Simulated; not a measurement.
**Cd2SeS: equation of state with LDA**

The system is Cd2SeS.

```
Cd Se S
1.0
     4.29765    0.00000    0.00000
    -2.14883    3.72188    0.00000
     0.00000    0.00000    7.00787
Cd Se S
2 1 1
Direct
  0.33333 0.66667 0.00964
  0.00000 0.00000 0.49023
  0.33333 0.66667 0.62575
  0.00000 0.00000 0.12238
```

The cell comes from a database or a generator and needn't be the stable form of this composition.

```yaml
Program: an electronic-structure code
Task: equation of state
Functional: LDA
Potentials_or_basis: built-in PAW
Cutoff: 420 eV
Density_cutoff: 1680 eV
k_mesh: 7 × 7 × 4
Occupations: fermi-dirac, width 0.05 eV
Spin: no spin polarisation
```

```json
{
 "Equilibrium volume": "25.45 Å³/atom (rough: see the caveat)",
 "Bulk modulus at fixed shape and positions": "63 GPa (rough)"
}
```

Energy against volume, from the lowest point:
```
volume (Å³/atom)  energy (meV/atom)
          26.342               0.00
          26.902               8.85
          27.463              21.20
          28.023              36.62
          28.584              54.76
          29.144              75.28
          29.705              97.90
```

All runs of the series together: 67 s on 2 threads of Arm Neoverse N1 (shared host).

Caveat: the minimum lies near or beyond the end of the volumes run; the cell was scaled at fixed shape and fractional positions, which overstates the stiffness of a crystal with free parameters, most of all of layers and chains.
